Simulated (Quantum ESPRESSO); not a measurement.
CaZn, 2 atoms in the cell. The structure is hexagonal, space group P-6m2 (No. 187). The conventional cell has a = 3.918 Å, b = 3.918 Å, c = 4.331 Å, α = 90.00°, β = 90.00°, γ = 120.00°. Around Zn (site symmetry -6m2) lie 6 Ca at 3.13 Å. Ca (site symmetry -6m2) has 6 Zn at 3.13 Å as nearest neighbours. The cell comes from a database or a generator and needn't be the stable form of this composition.

- Program: Quantum ESPRESSO 7.5
- Task: single point
- Functional: PBE
- Potentials or basis: SSSP 1.3 efficiency PBE
- Cutoff: 748 eV
- Density cutoff: 5987 eV
- k mesh: 8 × 8 × 6
- Occupations: fermi-dirac, width 0.05 eV
- Spin: no spin polarisation
- Mixing beta: 0.5
- Most SCF iterations: 120
- SCF threshold: 4e-10 Ry

Potentials or basis: SSSP 1.3 efficiency PBE.

The run is started by

```sh
$ OMP_NUM_THREADS=1 pw.x -in pw.in > pw.out
```

Hardware: 1 thread of AMD EPYC 7571, with other jobs on the host.

**Question.** How long does it take, and how much memory?

**Answer.** Wall time 89 s on 1 thread of AMD EPYC 7571 (shared host), peak memory 0.28 GiB. Counts: scf iterations 10, k pools 1, bands 22, k points 40, g dense 60625.
